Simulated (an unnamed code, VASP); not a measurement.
## One calculation of GaAs, two programs

```xyz
2
Lattice="-2.4781 2.6317 1.4848 2.4781 -2.6317 1.4848 2.4781 2.6317 -1.4848" Properties=species:S:1:pos:R:3 pbc="T T T"
Ga    0.0000    2.6317    0.3031
As    0.0000    0.0000    2.8284
```

Measurements of this composition are mostly on another form, of space group No. 216.

Alike in both runs: task single point; functional PBE; k mesh 8 × 8 × 8; occupations gaussian, width 0.1 eV; no spin polarisation.

|  | VASP | unnamed code |
| --- | --- | --- |
| version | VASP 6.6.1 | unnamed code |
| potentials or method | VASP PAW PBE potentials, release 64 (Ga_d, As) | scalar-relativistic, plane waves, PAW |
| plane-wave cutoff (eV) | 520 | 420 |
| valence electrons in the cell | 18 | 28 |

```tsv
	VASP	unnamed code	unnamed code less VASP
gap on the k mesh at the Fermi level (eV)	none	none	-
pressure (GPa)	-0.1	-0.2	-0.14
largest component of the traceless stress (GPa)	0.93	0.91	-0.019
```

A gap of «none» marks a metal or a gap that the smearing closes. With one functional, cell and mesh, what is left measures potentials, basis and numerics. The two sets of potentials don't hold the same shells in valence.

Cost of the runs:

- unnamed code: 4.7 s of wall time on 4 threads of an Intel Xeon at 2.7 GHz, started by `dft run input.yaml --threads 4 --pin off --max-ram 9216MiB --backend cpu --events-out ev --progress --plain --runs-dir out`.

Each time is that of a single run on a host shared with other jobs, which can slow it. A time includes anything else that the run computed. The unnamed code was a development build.
